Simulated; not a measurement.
Run this with the Python package of the program (0.2.0) and show what comes out.

The script, `run_convert.py`:
```python
"""Chain to YAML and back, for CsI2Br."""

from pathlib import Path

import dft as az

FUNCTIONAL = "PBEsol"
MESH = (3, 4, 3)
OCCUPATIONS = "fermi_dirac"
WIDTH_EV = 0.05

lattice = az.Lattice.of(
    (10.925677, 0.0, 0.0),
    (0.0, 6.752377, 0.0),
    (0.0, 0.0, 9.854612),
)
sites = [
    ("Cs", (0.166956, 0.25, 0.452158)),
    ("Cs", (0.833044, 0.75, 0.547842)),
    ("Cs", (0.333044, 0.75, 0.952158)),
    ("Cs", (0.666956, 0.25, 0.047842)),
    ("I", (0.629233, 0.25, 0.550583)),
    ("I", (0.370767, 0.75, 0.449417)),
    ("I", (0.870767, 0.75, 0.050583)),
    ("I", (0.129233, 0.25, 0.949417)),
    ("I", (0.428466, 0.25, 0.733471)),
    ("I", (0.571534, 0.75, 0.266529)),
    ("I", (0.071534, 0.75, 0.233471)),
    ("I", (0.928466, 0.25, 0.766529)),
    ("Br", (0.834347, 0.25, 0.369697)),
    ("Br", (0.165653, 0.75, 0.630303)),
    ("Br", (0.665653, 0.75, 0.869697)),
    ("Br", (0.334347, 0.25, 0.130303)),
]
crystal = az.Crystal(lattice=lattice)
for symbol, position in sites:
    crystal = crystal.atom(symbol, position)

calc = (
    crystal.calculation()
    .functional(FUNCTIONAL)
    .pseudopotentials("paw")
    .kpoints(*MESH)
    .occupations(OCCUPATIONS, width=WIDTH_EV)
    .elastic("clamped_ion")
)
Path("written.yaml").write_text(calc.to_yaml())
back = az.Calculation.from_yaml("written.yaml")
print(back.to_python())
print("same input:", back.to_yaml() == calc.to_yaml())
```

```console
$ python run_convert.py
(
    az.Lattice.of(((10.925677, 0.0, 0.0), (0.0, 6.752377, 0.0), (0.0, 0.0, 9.854612)))
    .atom("Cs", (0.166956, 0.25, 0.452158))
    .atom("Cs", (0.833044, 0.75, 0.547842))
    .atom("Cs", (0.333044, 0.75, 0.952158))
    .atom("Cs", (0.666956, 0.25, 0.047842))
    .atom("I", (0.629233, 0.25, 0.550583))
    .atom("I", (0.370767, 0.75, 0.449417))
    .atom("I", (0.870767, 0.75, 0.050583))
    .atom("I", (0.129233, 0.25, 0.949417))
    .atom("I", (0.428466, 0.25, 0.733471))
    .atom("I", (0.571534, 0.75, 0.266529))
    .atom("I", (0.071534, 0.75, 0.233471))
    .atom("I", (0.928466, 0.25, 0.766529))
    .atom("Br", (0.834347, 0.25, 0.369697))
    .atom("Br", (0.165653, 0.75, 0.630303))
    .atom("Br", (0.665653, 0.75, 0.869697))
    .atom("Br", (0.334347, 0.25, 0.130303))
    .calculation()
    .kpoints(3, 4, 3)
    .functional("pbesol")
    .pseudopotentials(kind="paw")
    .occupations(method="fermi_dirac", width=0.05)
    .elastic(mode="clamped_ion")
)

same input: True
```

`written.yaml`, as written:
```yaml
crystal:
  lattice:
    - [10.925677, 0.0, 0.0]
    - [0.0, 6.752377, 0.0]
    - [0.0, 0.0, 9.854612]
  atoms:
    - { symbol: Cs, position: [0.166956, 0.25, 0.452158] }
    - { symbol: Cs, position: [0.833044, 0.75, 0.547842] }
    - { symbol: Cs, position: [0.333044, 0.75, 0.952158] }
    - { symbol: Cs, position: [0.666956, 0.25, 0.047842] }
    - { symbol: I, position: [0.629233, 0.25, 0.550583] }
    - { symbol: I, position: [0.370767, 0.75, 0.449417] }
    - { symbol: I, position: [0.870767, 0.75, 0.050583] }
    - { symbol: I, position: [0.129233, 0.25, 0.949417] }
    - { symbol: I, position: [0.428466, 0.25, 0.733471] }
    - { symbol: I, position: [0.571534, 0.75, 0.266529] }
    - { symbol: I, position: [0.071534, 0.75, 0.233471] }
    - { symbol: I, position: [0.928466, 0.25, 0.766529] }
    - { symbol: Br, position: [0.834347, 0.25, 0.369697] }
    - { symbol: Br, position: [0.165653, 0.75, 0.630303] }
    - { symbol: Br, position: [0.665653, 0.75, 0.869697] }
    - { symbol: Br, position: [0.334347, 0.25, 0.130303] }
kpoints:
  mp_grid:
    grid: [3, 4, 3]
hamiltonian:
  xc: pbesol
  pseudopotentials:
    kind: paw
scf:
  occupations:
    method: fermi_dirac
    width: 0.05
elastic:
  mode: clamped_ion
```

The input is only written out: it wasn't run, and its settings aren't tested. The structure comes from a database and needn't be a stable phase.

The run behind this (16 atoms in its input) needed 0.4 s of wall time on one thread of Arm Neoverse V1. The host was shared, so the time is rough. The program was a development build.
